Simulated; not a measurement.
SnP, 2 atoms in the cell. Symmetry: Fm-3m, No. 225, cubic system. Conventional cell: a = 5.559 Å, b = 5.559 Å, c = 5.559 Å, α = 90.00°, β = 90.00°, γ = 90.00°. Sn (site symmetry m-3m) is surrounded by 6 P at 2.78 Å. P (site symmetry m-3m) has 6 Sn at 2.78 Å as nearest neighbours. The cell comes from a database or a generator and needn't be the stable form of this composition.

- Program: an electronic-structure code
- Task: single point
- Functional: PBE
- Potentials or basis: all-electron LAPW, scalar-relativistic
- Cutoff: 191 eV (chosen from the basis error)
- Basis error allowed: 0.001 eV/atom
- k mesh: 8 × 8 × 8
- Occupations: fermi-dirac, width 0.05 eV
- Spin: no spin polarisation

Potentials or basis: all-electron LAPW, scalar-relativistic.

Launch:

```sh
$ dft run input.yaml --threads 1 --pin off --max-ram 2560MiB --backend cpu --events-out ev --progress --plain --runs-dir out
```

Hardware: 1 thread of Intel(R) Xeon(R) 6975P-C (Granite Rapids) (shared host).

How long does it take, and how much memory?

It took 3.2 s on 1 thread of Intel(R) Xeon(R) 6975P-C (Granite Rapids), on a shared host, peak memory 0.29 GiB. Counts: scf iterations 7, plane waves 259, k points 29, bands 22.
